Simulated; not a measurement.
# LiFeP (P4/nmm): equation of state

An exercise on one series of results from a longer session: the logs are not shown, and one member is left open.

Method: DFT r²SCAN, scalar-relativistic, plane waves, PAW.

**Starting point**

Symmetry: P4/nmm, No. 129, tetragonal system. Conventional cell: a = 3.673 Å, b = 3.673 Å, c = 5.840 Å, α = 90.00°, β = 90.00°, γ = 90.00°. Li (site symmetry 4mm) is surrounded by 5 P at 2.63 to 2.73 Å and 4 Fe at 2.73 Å. Fe (site symmetry -4m2) is surrounded by 4 P at 2.19 Å. P (site symmetry 4mm) has 4 Fe at 2.19 Å and 5 Li at 2.63 to 2.73 Å as nearest neighbours.

As a file:

```
Li Fe P
1.0
     3.67317    0.00000    0.00000
     0.00000    3.67317    0.00000
     0.00000    0.00000    5.84023
Li Fe P
2 2 2
Direct
  0.00000 0.50000 0.65339
  0.50000 0.00000 0.34661
  0.00000 0.00000 0.00000
  0.50000 0.50000 0.00000
  0.50000 0.00000 0.79636
  0.00000 0.50000 0.20364
```

This cell comes from an earlier session at r²SCAN: 13.133 Å³/atom at -0.02 GPa, on a 12×12×8 mesh.

Volume factors to run: 0.980, 1.020, 0.960, 1.040.

Set-up of the first run:

input.yaml

```yaml
crystal:
  lattice:
    - [3.6485141829, 0.0, 0.0]
    - [0.0, 3.6485141829, 0.0]
    - [0.0, 0.0, 5.801036262]
  atoms:
    - { symbol: Li, position: [0.0, 0.5, 0.6533926463] }
    - { symbol: Li, position: [0.5, 0.0, 0.3466073537] }
    - { symbol: Fe, position: [0.0, 0.0, 0.0] }
    - { symbol: Fe, position: [0.5, 0.5, 0.0] }
    - { symbol: P, position: [0.5, 0.0, 0.7963623496] }
    - { symbol: P, position: [0.0, 0.5, 0.2036376504] }
basis:
  ecutwfc: 500
  ecutrho_ratio: 4
kpoints:
  mp_grid: { grid: [12, 12, 8] }
hamiltonian:
  xc: r2scan
scf:
  occupations: { method: gaussian, width: 0.05 }
output:
  forces: true
  stress: true
  eigenvalues: true
relax:
  f_tol: 0.01
  max_steps: 40
  cell: { stress_tol: 0.1, fix: [volume] }
```

On the command line:

```bash
dft run input.yaml --threads 2 --pin off --max-ram 5120MiB --backend cpu --events-out ev --progress --plain --runs-dir out
```

Steps of the session up to this table: Volume × 0.980; Scaling the volume by 1.020; At 0.960 of the relaxed volume; At 1.040 of the relaxed volume.

One table of the session follows, with a row left open; its other results are not shown here.

It belongs to the step «The fit». 

```
volume (Å³/atom)  energy (meV/atom)  pressure (GPa)
          12.608               5.74            3.64
          12.870               1.37            1.70
          13.133               0.00           -0.02
          13.396                  ?               ?
          13.658               4.91           -2.85
```

Q: Estimate the row for volume (Å³/atom) = 13.396 from the others.

Worked estimate for «energy (meV/atom)». A straight line through the neighbours (13.133, 0.00) and (13.658, 4.91) gives 0.00 + (4.91 − 0.00) × (13.396 − 13.133) / (13.658 − 13.133) = 2.46; a parabola fitted to 3 rows on both sides gives 1.19.

The run gave: energy (meV/atom): 1.29; pressure (GPa): -1.55. In «energy (meV/atom)» the line misses by +1.17 and the parabola by -0.10.

Wall time of the runs with 6 atoms in the input, where recorded: r2SCAN fixed-volume relaxation (4 runs), 36 to 44 s each; r2SCAN single point, 60 s. They ran on 2 threads of AMD EPYC 9R45 (Zen 5). Each time covers all that its run computed. The hosts were shared, so the times are rough. The program was a development build.
